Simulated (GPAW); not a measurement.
YB2:

```
CELL_PARAMETERS angstrom
3.30420 0.00000 0.00000
-1.65210 2.86152 0.00000
0.00000 0.00000 3.84650
ATOMIC_POSITIONS crystal
Y 0.00000 0.00000 0.00000
B 0.66667 0.33333 0.50000
B 0.33333 0.66667 0.50000
```

```yaml
Program: GPAW 26.7.0
Task: single point
Functional: PBE
Potentials_or_basis: GPAW PAW data sets (gpaw-data 1.2.1)
Cutoff: 800 eV
Basis: pw
k_mesh: 9 × 9 × 7
Occupations: fermi-dirac, width 0.05 eV
Spin: no spin polarisation
```

On this cell: pressure -0.9 GPa; largest force under 0.003 eV/Å; band gap on the k mesh none (metal or under the smearing width).

The same run follows on a disturbed copy (atoms moved at random, drawn with an rms of 0.05 Å):

```
CELL_PARAMETERS angstrom
3.30420 0.00000 0.00000
-1.65210 2.86152 0.00000
0.00000 0.00000 3.84650
ATOMIC_POSITIONS crystal
Y 0.99729 0.00089 0.00376
B 0.67325 0.34569 0.48868
B 0.33259 0.65798 0.49498
```

**Question.** What does the disturbed cell give?

**Answer.** The energy (extrapolated to zero smearing) moves by +8.8 meV/atom; pressure -0.6 GPa; largest force 0.568 eV/Å; band gap on the k mesh none (metal or under the smearing width).

Forces on the atoms (eV/Å):
```
Y    0.129  0.023 -0.384
B    0.028 -0.441  0.358
B   -0.157  0.417  0.026
```

Stress tensor (GPa, compression positive):
```
-2.82  0.21 -0.12
 0.21  0.58 -0.06
-0.12 -0.06  0.42
```

Of two timed runs behind this (PBE single point; inputs of 3 atoms), the shorter took 37 s of wall time and the longer 3.5 min, on one thread of Arm Neoverse V1. The hosts were shared, so the times are rough.
